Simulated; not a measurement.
InGaP2 under changes of volume

One of the cells (23.615 Å³/atom); the others are scaled copies at fixed shape and fractional positions:

```xyz
4
Lattice="2.0274 1.1705 6.6343 -2.0274 1.1705 6.6343 0.0000 -2.3410 6.6343" Properties=species:S:1:pos:R:3 pbc="T T T"
In    0.0000    0.0000    9.9466
Ga    0.0000    0.0000   19.8987
P     0.0000    0.0000    7.3650
P     0.0000    0.0000   17.5231
```

The cell comes from a database or a generator and needn't be the stable form of this composition.

* Program: an electronic-structure code
* Functional: r2SCAN
* Potentials or basis: built-in PAW
* Cutoff: 500 eV (not typed: the program's choice for these potentials)
* k mesh: 8 × 8 × 8
* Occupations: fermi-dirac, width 0.05 eV
* Spin: no spin polarisation

```csv
volume (Å³/atom),energy over the lowest point (meV/atom),pressure (GPa),gap on the mesh (eV),largest force (eV/Å)
22.198,6.63,2.9,1.29,0.142
22.671,0.81,1.1,1.18,0.102
23.143,0.00,-0.5,1.06,0.065
23.615,3.65,-1.9,0.95,0.048
24.088,?,?,?,?
24.560,22.50,-4.4,0.72,0.099
25.032,36.86,-5.4,0.61,0.123
```

**Question.** What does the run at 24.088 Å³/atom give?

**Answer.** Energy over the lowest point 11.30 meV/atom; pressure -3.2 GPa; gap on the mesh 0.83 eV; largest force 0.074 eV/Å.

Worked out: A Birch-Murnaghan fit of order 3 (a polynomial in V^(-2/3)) to the other rows has its minimum at 22.99 Å³/atom with B0 = V·E''(V) = 76 GPa and B' = 4.5 at fixed shape and positions, which overstates the stiffness. It gives 11.30 meV/atom at 24.088 Å³/atom, against the run's 11.30, and -dE/dV = -3.2 GPa, against -3.2. A straight line through the other rows of the gap, of slope -5.69 eV per unit of ln V (its deformation potential), gives 0.83 eV, against the run's 0.83.

Energies are extrapolated to zero smearing.

Caveats: spin-orbit coupling is left out, which moves the levels of the heavy elements; the PAW data sets come from PBE, with cores solved anew for the run's functional, which leaves a small shift of forces and pressure.

A mesh can miss the band edges.

Timing: 7 timed runs behind this (r2SCAN single point; inputs of 4 atoms) took 17 to 23 s of wall time each (median 18 s), on one thread of Intel Xeon at 2.3 GHz. Launch command: `dft run input.yaml --threads 1 --pin off --max-ram 3584MiB --backend cpu --events-out ev --progress --plain --runs-dir out`. The hosts were shared, and the program was a development build.
